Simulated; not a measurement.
An input and the part of its output that reports the observables at the nuclei.

The cell is a computed structure from the Materials Project (it need not be an observed phase).

```yaml
crystal:
  lattice:
    - [7.66609213, 0.0, 0.0]
    - [0.0, 3.44778885, 0.0]
    - [0.0, 0.0, 5.42584038]
  atoms:
    - { symbol: Zr, position: [0.8304323, 0.25, 0.14395401] }
    - { symbol: Zr, position: [0.3304323, 0.25, 0.35604599] }
    - { symbol: Zr, position: [0.6695677, 0.75, 0.64395401] }
    - { symbol: Zr, position: [0.1695677, 0.75, 0.85604599] }
    - { symbol: O, position: [0.10998023, 0.25, 0.10844575] }
    - { symbol: O, position: [0.35663633, 0.75, 0.13094916] }
    - { symbol: O, position: [0.85663633, 0.75, 0.36905084] }
    - { symbol: O, position: [0.60998023, 0.25, 0.39155425] }
    - { symbol: O, position: [0.39001977, 0.75, 0.60844575] }
    - { symbol: O, position: [0.14336367, 0.25, 0.63094916] }
    - { symbol: O, position: [0.64336367, 0.25, 0.86905084] }
    - { symbol: O, position: [0.89001977, 0.75, 0.89155425] }
kpoints:
  mp_grid: { grid: [3, 6, 4] }
scf:
  occupations: { method: fermi_dirac, width: 0.02 }
hamiltonian:
  xc: pbe
  pseudopotentials: { kind: paw }
output:
  forces: true
  stress: true
  populations: true
  efg:
    quadrupole_moments_barn: { Zr: -0.176, O: -0.02558 }
    contact_densities: true
  write_density: true
  write_potential: true
  elf: true
  volumetric_format: npy
```

```sh
dft run input.yaml --threads 1 --pin off --max-ram 2560MiB --backend cpu --events-out ev --progress --plain --runs-dir out
```

Of the output, the block on the nuclei alone is shown; the set-up, the SCF iterations, energies, forces and stress are cut. One atom of each set with nearly equal values is shown.

```
--- PAW observables at the nuclei: V_zz in 10²¹ V/m², potentials from the cell's mean, atoms counted from 1 ---
  atom   1  Zr V_zz =    -1.395259   η = 0.1274   by run symmetry: allowed   C_q = +5.9378 MHz
            electrostatic potential = -5925.079051 V   contact ρ = 490527.541975 e/Å³
  atom   5  O  V_zz =    +1.354843   η = 0.6569   by run symmetry: allowed   C_q = -0.8380 MHz
            electrostatic potential = -627.191668 V   contact ρ = 2156.448370 e/Å³
  atom   6  O  V_zz =    -1.468798   η = 0.1698   by run symmetry: allowed   C_q = +0.9085 MHz
            electrostatic potential = -627.385656 V   contact ρ = 2157.163600 e/Å³
```

Hardware: 1 thread of Intel Xeon Platinum 8488C (Sapphire Rapids) (x86_64; 48 cores open to the job, memory cap 2.5 GiB, no GPU), a shared host with a load of 0.8 a core. Wall time 15 s, CPU time 15 s, peak memory 0.53 GiB.

Without spin–orbit coupling (the program notes it for Zr) the gradients can shift by some per cent, and by up to a factor of two, as the program warns.
